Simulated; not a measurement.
## Two states of CrF3

```
CELL_PARAMETERS angstrom
2.47955 1.43157 4.38071
-2.47955 1.43157 4.38071
0.00000 -2.86314 4.38071
ATOMIC_POSITIONS crystal
Cr 0.00000 0.00000 0.00000
Cr 0.50000 0.50000 0.50000
F 0.86530 0.63470 0.25000
F 0.25000 0.86530 0.63470
F 0.63470 0.25000 0.86530
F 0.13470 0.36530 0.75000
F 0.75000 0.13470 0.36530
F 0.36530 0.75000 0.13470
```

Single point with r2SCAN. Cutoff 500 eV, PAW datasets, 5×5×5 Γ-centred k mesh, methfessel-paxton filling (width 0.0192 eV).

State A: Cr1 down, Cr2 up (collinear spin). State B: Cr1 up, Cr2 up (collinear spin).

Question: Which state is lower, and how do they differ?

Answer: State A is lower by 5.6 meV an atom at zero smearing.

| state | free energy (meV/atom) | largest moment in a small sphere (μB) | net moment (μB/cell) | gap on mesh (eV) | pressure (GPa) | largest force (eV/Å) |
| --- | --- | --- | --- | --- | --- | --- |
| A | 0.0 | 2.35 | 0.00 | 3.02 | 3.5 | 0.18 |
| B | 5.6 | 2.39 | 6.00 | 2.30 | 4.0 | 0.25 |

Origin: a database entry at a rescaled volume. Caveats: an odd or shifted mesh can miss the band edges, so this level's true gap may be smaller.

Of two timed runs behind this (inputs of 8 atoms), the shorter took 1.8 min of wall time and the longer 4.1 min, on one thread (processor not recorded). The program was a development build.
